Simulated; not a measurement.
Set up this calculation, as the native input.

* Task: single point
* Functional: PBE
* Potentials or basis: built-in PAW
* Cutoff: 420 eV (not typed: the program's choice for these potentials)
* k mesh: 9 × 9 × 9
* Occupations: fermi-dirac, width 0.05 eV
* Spin: no spin polarisation

The system is NaCN.

```
CELL_PARAMETERS angstrom
-1.84283 2.80521 2.41487
1.84283 -2.80521 2.41487
1.84283 2.80521 -2.41487
ATOMIC_POSITIONS crystal
Na 0.00952 0.02742 0.01254
N 0.35789 0.86620 0.49790
C 0.60508 0.11620 0.50017
```

The cell comes from a database or a generator and needn't be the stable form of this composition.

The cell isn't the ideal one: atoms moved at random, drawn with an rms of 0.05 Å.

The input as run:

input.yaml

```yaml
crystal:
  lattice:
    - [-1.842826, 2.805212, 2.414866]
    - [1.842826, -2.805212, 2.414866]
    - [1.842826, 2.805212, -2.414866]
  atoms:
    - { symbol: Na, position: [0.009518, 0.027422, 0.012536] }
    - { symbol: "N", position: [0.357886, 0.866201, 0.4979] }
    - { symbol: C, position: [0.605079, 0.116202, 0.500173] }
hamiltonian:
  xc: pbe
  pseudopotentials: { kind: paw }
kpoints:
  mp_grid: { grid: [9, 9, 9] }
scf:
  occupations: { method: fermi_dirac, width: 0.05 }
output:
  forces: true
  stress: true
  eigenvalues: true
```

Potentials or basis: built-in PAW.

Run with:

```console
$ dft run input.yaml --threads 2 --pin off --max-ram 5120MiB --backend cpu --events-out ev --progress --plain --runs-dir out
```

Results of the run:

```json
{
 "Pressure": "-2.1 GPa",
 "Largest force": "1.976 eV/Å",
 "Band gap on the k mesh": "5.17 eV, indirect (least direct gap 5.20 eV)"
}
```

Caveat: odd divisions of the mesh miss points on the zone boundary, where band edges often lie, so the gap on the mesh can be too wide.

It took 17 s on 2 threads of Intel(R) Xeon(R) Processor @ 2.50GHz (Skylake/Cascade Lake) (shared host), peak memory 0.56 GiB.
